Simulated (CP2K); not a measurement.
Runs of CP2K 2026.2 on InGaP2. It takes space group R3m (No. 160, trigonal). Conventional cell: a = 4.055 Å, b = 4.055 Å, c = 19.903 Å, α = 90.00°, β = 90.00°, γ = 120.00°. In (site symmetry 3m) has 4 P at 2.52 to 2.58 Å as nearest neighbours. Ga (site symmetry 3m) is surrounded by 4 P at 2.38 to 2.45 Å. P (site symmetry 3m) is surrounded by 3 Ga at 2.45 Å and 1 In at 2.58 Å. Around P (site symmetry 3m) lie 1 Ga at 2.38 Å and 3 In at 2.52 Å. The cell comes from a database or a generator and needn't be the stable form of this composition.

| level | potentials or basis | smearing | EPS_DEFAULT | NGRIDS | points a segment of the path (NPOINTS) | bands added on the path | CUTOFF of the grids | gap on the mesh (eV) | pressure (GPa) | largest force (eV/Å) |
| --- | --- | --- | --- | --- | --- | --- | --- | --- | --- | --- |
| PBEsol | POTENTIAL_UZH In GTH-PBE-q13, Ga GTH-PBE-q13, P GTH-PBE-q5; TZVP-MOLOPT-PBE-GTH basis | fermi-dirac 0.05 eV | 1.0E-9 | 4 | 6 | 6 | 450 Ry | 0.44 | -1.7 | (a) |
| TB-mBJ | POTENTIAL_UZH In GTH-PBE-q13, Ga GTH-PBE-q13, P GTH-PBE-q5; TZVP-MOLOPT-PBE-GTH basis | fermi-dirac 0.01 eV | 1.0E-9 | 5 | 8 | 2 | 675 Ry | (c) | - | - |
| LDA | GTH_POTENTIALS In GTH-PADE-q13, Ga GTH-PADE-q13, P GTH-PADE-q5; TZVP-MOLOPT-PBE-GTH basis | fermi-dirac 0.0259 eV | 1.0E-10 | 5 | 6 | 2 | 450 Ry | 0.33 | -4.1 | 0.07 |
| r2SCAN | POTENTIAL_UZH In GTH-SCAN-q13, Ga GTH-SCAN-q13, P GTH-SCAN-q5; TZVP-MOLOPT-SCAN-GTH basis | fermi-dirac 0.1 eV | 1.0E-9 | 4 | 6 | 4 | 675 Ry | (b) | -2.1 | - |

Alike in all rows: task band structure; no spin polarisation; cell as given; k mesh 8 × 8 × 8.

Question: Estimate the missing entries.

Answer: (a) 0.05; (b) 0.86; (c) 0.68.

Caveats: spin-orbit coupling is left out, which moves the levels of the heavy elements; the basis of atomic orbitals isn't converged, which shifts pressures, moduli and gaps; the potentials were made for another functional, which shifts forces and pressure (some runs); this is a model potential without an energy functional, so only levels have meaning (some runs); the forces don't sum to zero, a sign of grid noise (some runs).

A k mesh can miss the band edges, and the runs leave out spin-orbit coupling on Ga, In.

Wall-clock times with 4 atoms in the input: PBEsol band structure, 40 s; LDA band structure, 46 s; r2SCAN band structure, 91 s; TB-mBJ band structure, 1.8 min. They ran on 4 MPI ranks of Arm Neoverse V2. Launch command: `OMP_NUM_THREADS=1 mpirun -n 4 cp2k.psmp -i ingap2_bands.inp -o ingap2_bands.out`. Each time covers all that its run computed. The hosts were shared with other jobs.
